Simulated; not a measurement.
The system is TiAs.

```
As Ti
1.0
     3.68019    0.00000    0.00000
    -1.84009    3.18714    0.00000
     0.00000    0.00000    6.02367
As Ti
2 2
Cartesian
  0.0000 2.1248 1.5059
  1.8401 1.0624 4.5178
  0.0000 0.0000 0.0000
  0.0000 0.0000 3.0118
```

The cell is a database's computed one.

Base run:

| Item | Value |
| --- | --- |
| Program | unnamed code |
| Functional | revPBE |
| Potentials or basis | built-in PAW |
| Cutoff | 420 eV (not typed: the program's choice for these potentials) |
| k mesh | 8 × 8 × 5 |
| Occupations | fermi-dirac, width 0.05 eV |
| Spin | no spin polarisation |

Its results: band gap on the k mesh none (metal or under the smearing width); pressure 3.1 GPa.

The run is repeated on the same cell with these changes: functional from revPBE to r2SCAN; cutoff from 420 eV (not typed: the program's choice for these potentials) to 500 eV (not typed: the program's choice for these potentials). What comes out?

Band gap on the k mesh none (metal or under the smearing width); pressure -0.1 GPa.

Caveats: the PAW data sets come from PBE, with cores solved anew for the run's functional, which leaves a small shift of forces and pressure.

Wall time of the runs with 4 atoms in the input: revPBE band structure, 10 s; r2SCAN band structure, 14 s. They ran on one thread of Intel Xeon at 2.3 GHz. The times give a sense of scale, and aren't a controlled comparison. The hosts were shared with other jobs. The program was a development build.
